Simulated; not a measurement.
**Na2Te: pressure against volume**

Na2Te, Fm-3m, a = 7.332 Å. The structure is a COD entry; whether it is the stable form wasn't checked. The program: PBE, PAW, 420 eV, Γ-centred 6×6×6 mesh on 3 atoms, Gaussian smearing 0.02 eV; no spin polarisation. Symmetry fixes shape and atoms, so the cell is only scaled; pressure is positive in compression.

```tsv
V (Å³/atom)	P (GPa)
28.901	3.22
29.886	2.21
30.872	1.35
31.857	?
32.842	0.00
33.828	-0.53
34.813	-0.98
36.126	-1.49
```

**Question.** Take V0 = 32.842 Å³/atom, fit the third-order Birch–Murnaghan form to the other rows, and predict the missing pressure.

**Answer.** With the Eulerian strain f = ½[(V0/V)^(2/3) − 1] and y = P/[3f(1 + 2f)^(5/2)], the form is the line y = B0 + 1.5 B0 (B0′ − 4) f. Rows (f, y): 0.04448, 19.50; 0.03245, 19.40; 0.02105, 19.28; -0.00976, 19.02; -0.01905, 18.90; -0.03078, 18.91. Means f = 0.006398, y = 19.168; Σ(Δf)² = 0.004635, ΣΔfΔy = 0.03913; the slope is their ratio. y = 19.11 + 8.444 f GPa, so B0 = 19.1 GPa and B0′ = 4 + 2 × (8.444)/(3 × 19.11) = 4.29. At V = 31.857, f = 0.01025, y = 19.197 and P = 0.62 GPa. The run gave 0.62 GPa, the same to the digits shown.

Wall times with 3 atoms in the input, where recorded: PBE single point (7 runs), 1.5 to 2.1 s each; PBE cell relaxation, 7.4 s. They ran on one thread of Arm Neoverse V2. Each time covers all that its run computed. The hosts were shared, so the times are rough. The program was a development build.
